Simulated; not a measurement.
# In2Si2O7 — ¹¹⁵In NMR of the central transition

Cell: a COD entry, its atoms then relaxed with PBE in this cell.

Space group Fd-3m:1 (No. 227); a = 9.4130 Å.

| site | Wyckoff | site symmetry | x | y | z |
| --- | --- | --- | --- | --- | --- |
| In | 16c | .-3m | 0.6250 | 0.6250 | 0.1250 |
| Si | 16d | .-3m | 0.1250 | 0.1250 | 0.6250 |
| O9 | 8a | -43m | 0.7500 | 0.7500 | 0.2500 |
| O11 | 48f | 2.mm | 0.0537 | 0.2500 | 0.7500 |

One atom of each set is listed; the run and its k-mesh use a cell of 22 atoms with edges of 6.66, 6.66, 6.66 Å.

Method: Kohn–Sham DFT, PBE, plane waves and PAW, scalar-relativistic, 420 eV cutoff, Γ-centred 4×4×4 k-points, Fermi–Dirac smearing 0.02 eV.

¹¹⁵In has I = 9/2 and Q = 772.0 mb (Pyykkö 2018); at 23.5 T its Larmor frequency is ν₀ = 220.6 MHz (from the bare nuclear moment; shielding lowers the observed one by a per cent or two). Only the quadrupole interaction is simulated: positions count from each site's isotropic chemical shift, and shift anisotropy, dipolar and J coupling are left out.

Question: Simulate the second-order pattern (static powder, Gaussian broadening 50 kHz) of site In (8 O at 2.04–2.37 Å).

Answer: The calculation gives C_Q = -266 MHz and η = 0.00, so ν_Q = 11.1 MHz and the centre of gravity lies at -2024 ppm (-446 kHz).

```json
{"offset (kHz)": "-1640.1", "height": "0"}
{"offset (kHz)": "-1572.7", "height": "0"}
{"offset (kHz)": "-1505.2", "height": "66"}
{"offset (kHz)": "-1437.8", "height": "100"}
{"offset (kHz)": "-1370.4", "height": "60"}
{"offset (kHz)": "-1303.0", "height": "48"}
{"offset (kHz)": "-1235.6", "height": "41"}
{"offset (kHz)": "-1168.2", "height": "36"}
{"offset (kHz)": "-1100.7", "height": "34"}
{"offset (kHz)": "-1033.3", "height": "31"}
{"offset (kHz)": "-965.9", "height": "30"}
{"offset (kHz)": "-898.5", "height": "28"}
{"offset (kHz)": "-831.1", "height": "28"}
{"offset (kHz)": "-763.7", "height": "26"}
{"offset (kHz)": "-696.2", "height": "26"}
{"offset (kHz)": "-628.8", "height": "25"}
{"offset (kHz)": "-561.4", "height": "25"}
{"offset (kHz)": "-494.0", "height": "24"}
{"offset (kHz)": "-426.6", "height": "24"}
{"offset (kHz)": "-359.2", "height": "24"}
{"offset (kHz)": "-291.8", "height": "23"}
{"offset (kHz)": "-224.3", "height": "24"}
{"offset (kHz)": "-156.9", "height": "23"}
{"offset (kHz)": "-89.5", "height": "24"}
{"offset (kHz)": "-22.1", "height": "23"}
{"offset (kHz)": "45.3", "height": "18"}
{"offset (kHz)": "112.7", "height": "19"}
{"offset (kHz)": "180.2", "height": "19"}
{"offset (kHz)": "247.6", "height": "20"}
{"offset (kHz)": "315.0", "height": "21"}
{"offset (kHz)": "382.4", "height": "22"}
{"offset (kHz)": "449.8", "height": "23"}
{"offset (kHz)": "517.2", "height": "26"}
{"offset (kHz)": "584.6", "height": "29"}
{"offset (kHz)": "652.1", "height": "33"}
{"offset (kHz)": "719.5", "height": "42"}
{"offset (kHz)": "786.9", "height": "71"}
{"offset (kHz)": "854.3", "height": "47"}
{"offset (kHz)": "921.7", "height": "0"}
{"offset (kHz)": "989.1", "height": "0"}
```

An axis of threefold or higher order runs through In, so V_zz lies along it and η is zero.

At this cell the PBE pressure is 10 GPa, so with PBE the cell would grow if it were relaxed. Without spin–orbit coupling (the program notes it for In) the gradients can shift by some per cent, and by up to a factor of two, as the program warns.

Run time: the run behind this (22 atoms in its input) took 31 s of wall time on one thread of Intel Xeon Platinum 8488C (Sapphire Rapids), with a peak memory of 0.66 GiB. Launch command: `dft run input.yaml --threads 1 --pin off --max-ram 3072MiB --backend cpu --events-out ev --progress --plain --runs-dir out`. The host was shared, and the program was a development build.
